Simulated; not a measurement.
# AlIr under changes of volume

One of the cells (13.427 Å³/atom); the others are scaled copies at fixed shape and fractional positions:

```
CELL_PARAMETERS angstrom
2.99455 0.00000 0.00000
0.00000 2.99455 0.00000
0.00000 0.00000 2.99455
ATOMIC_POSITIONS crystal
Ir 0.50000 0.50000 0.50000
Al 0.00000 0.00000 0.00000
```

The cell comes from a database or a generator and needn't be the stable form of this composition.

| Item | Value |
| --- | --- |
| Program | unnamed code |
| Functional | PBE |
| Potentials or basis | all-electron LAPW, scalar-relativistic |
| Cutoff | 268 eV (chosen from the basis error) |
| Basis error allowed | 0.0005 eV/atom |
| k mesh | 9 × 9 × 9 |
| Occupations | fermi-dirac, width 0.05 eV |
| Spin | no spin polarisation |

```tsv
volume (Å³/atom)	energy over the lowest point (meV/atom)	pressure (GPa)
12.621	70.48	22.7
12.890	38.21	16.1
13.158	16.42	10.2
13.427	4.01	4.9
13.695	0.00	0.1
13.964	?	?
14.232	13.78	-7.9
```

Problem. What does the run at 13.964 Å³/atom give?

Solution. Energy over the lowest point 3.52 meV/atom; pressure -4.1 GPa.

Worked out: A Birch-Murnaghan fit of order 3 (a polynomial in V^(-2/3)) to the other rows has its minimum at 13.70 Å³/atom with B0 = V·E''(V) = 229 GPa and B' = 4.5. It gives 3.52 meV/atom at 13.964 Å³/atom, against the run's 3.52, and -dE/dV = -4.2 GPa, against -4.1.

Energies are extrapolated to zero smearing.

Time and hardware: 7 timed runs behind this (PBE single point; inputs of 2 atoms) needed 10 to 12 s of wall time each (median 11 s), on one thread of Arm Neoverse V2. Launch command: `dft run input.yaml --threads 1 --pin off --max-ram 3072MiB --backend cpu --events-out ev --progress --plain --runs-dir out`. The hosts were shared, so the times are rough. The program was a development build.
